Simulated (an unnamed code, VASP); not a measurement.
C (an interface model) in VASP and in the unnamed code

```xyz
14
Lattice="2.4650 0.0000 0.0000 -1.2325 2.1348 0.0000 0.0000 0.0000 29.9494" Properties=species:S:1:pos:R:3 pbc="T T T"
C     1.2325    0.7116    5.4657
C     0.0000    1.4232    5.4666
C     0.0000    1.4232    8.8441
C     0.0000    0.0000    8.8458
C     0.0000    0.0000   12.2118
C     1.2325    0.7116   12.2135
C     1.2325    0.7116   15.5705
C     0.0000    1.4232   15.5722
C     0.0000    1.4232   18.9269
C     0.0000    0.0000   18.9286
C     0.0000    0.0000   22.2859
C     1.2325    0.7116   22.2875
C     1.2325    0.7116   25.6545
C     0.0000    1.4232   25.6551
```

Alike in both runs: functional PBE; dispersion D3(BJ); k mesh 12 × 12 × 1; occupations gaussian, width 0.05 eV; no spin polarisation.

The unnamed code relaxed the structure, and its values are those at the end. VASP's run is a single point on that final structure, the one shown.

|  | VASP | unnamed code |
| --- | --- | --- |
| version | VASP 6.6.1 | unnamed code |
| potentials or method | VASP PAW PBE potentials, release 64 (C) | scalar-relativistic, plane waves, PAW |
| plane-wave cutoff (eV) | 520 | 420 |
| valence electrons in the cell | 56 | 56 |

|  | VASP | unnamed code | unnamed code less VASP |
| --- | --- | --- | --- |
| gap on the k mesh at the Fermi level (eV) | none | none | - |
| dispersion energy (meV/atom) | -145.5 | -145.5 | -0.02 |

A gap of «none» marks a metal or a gap that the smearing closes. The unnamed code warned: «vacuum_density_over_bound».

Time and hardware:

- unnamed code: 170 s of wall time on 2 threads of an Intel Xeon 6975P-C (Granite Rapids), started by `dft run input.yaml --threads 2 --pin off --max-ram 5120MiB --backend cpu --events-out ev --progress --plain --runs-dir out`.

Each run was timed once on a host shared with other jobs, which can slow it. The unnamed code's time covers its whole relaxation, of 31 steps. The unnamed code was a development build.
